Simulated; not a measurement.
InHg, DFT, PBEsol, all-electron LAPW, scalar-relativistic, run on 1 thread of Arm Neoverse V2 on a shared host.

The cell is COD entry 2106113, as deposited and not checked against the literature; nothing was relaxed. The listed cell was then made from it by scaling, straining or moving an atom.

Command: `dft run input.yaml --threads 1 --pin off --max-ram 3072MiB --backend cpu --events-out ev --progress --plain --runs-dir out`

```yaml
crystal:
  lattice:
    - [1.7588991789, 1.0002718301, 4.3752442497]
    - [-1.8131039637, 1.0181318459, 4.3931042654]
    - [-0.0116351651, -2.084243626, 4.3996414849]
  atoms:
    - { symbol: In, position: [0.5, 0.5, 0.5] }
    - { symbol: Hg, position: [0.0, 0.0, 0.0] }
kpoints:
  mp_grid: { grid: [11, 11, 11] }
  band_path:
    path:
      - [0.0, 0.0, 0.0]
      - [0.0, 0.0, -0.5]
      - [0.5, 0.5, 0.5]
      - [0.0, 0.0, 0.0]
      - [0.0, -0.5, 0.0]
      - [0.5, 0.0, 0.0]
      - [0.0, 0.0, 0.0]
      - [0.5, 0.0, 0.5]
      - [0.0, -0.5, -0.5]
    npoints: 5
scf:
  occupations: { method: fermi_dirac, width: 0.05 }
hamiltonian:
  xc: pbesol
  pseudopotentials: { kind: all_electron, lapw: { basis_error: 0.001 } }
output:
  forces: true
  stress: true
  eigenvalues: true
```

Problem. How large is the problem that the program sets up?

Solution. 666 irreducible k-points, 381 plane waves at Γ, 33 bands.

Problem. About how long does it take, and how much memory does it use?

Solution. 3.8 min of wall time for 8 SCF iterations, with a peak of 2.1 GiB. Times on shared machines scatter by tens of per cent.
